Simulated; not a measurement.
CaGa (Cmcm): electronic heat capacity and spin susceptibility from the density of states

Theory: DFT PBE, scalar-relativistic, plane waves, PAW.

Plane waves to 420 eV, a k mesh through Γ of 10×10×10 on the computed 4-atom cell and Gaussian smearing (0.10 eV); no spin polarisation.

Relaxed cell: Cmcm, a = 4.029 Å, b = 11.592 Å, c = 4.457 Å, α = 90.00°, β = 90.00°, γ = 90.00°, 4 atoms in the primitive cell. Whether it is the stable form of this composition wasn't checked.

The density of states at the Fermi level is 1.940 states/eV in the cell of 4 atoms (2 formula units; both spins, tetrahedra on a 15×15×15 mesh).

**Question.** What Sommerfeld coefficient and Pauli susceptibility does this give?

**Answer.** Per formula unit N(E_F) = 0.970 states/eV. γ = (π²/3) k_B² N(E_F) N_A = 2.357 mJ/(mol K²) per state/eV, so γ = 2.3 mJ/(mol K²), a mole of formula units. χ_P = μ_B² N(E_F) N_A = 3.23×10⁻⁵ emu/mol per state/eV gives 3.1×10⁻⁵ emu/mol. This is the bare band result: a measured γ of the same phase is as a rule larger by a factor 1 + λ from phonons and spin fluctuations, the spin part of χ is larger by the Stoner factor, and a measured χ also holds orbital and core terms. N(E_F) at one energy is sensitive to the mesh where the density of states has sharp peaks.

Time and hardware: the PBE single point behind this (4 atoms in its input) took 2.3 min on one thread (processor not recorded). The program was a development build.
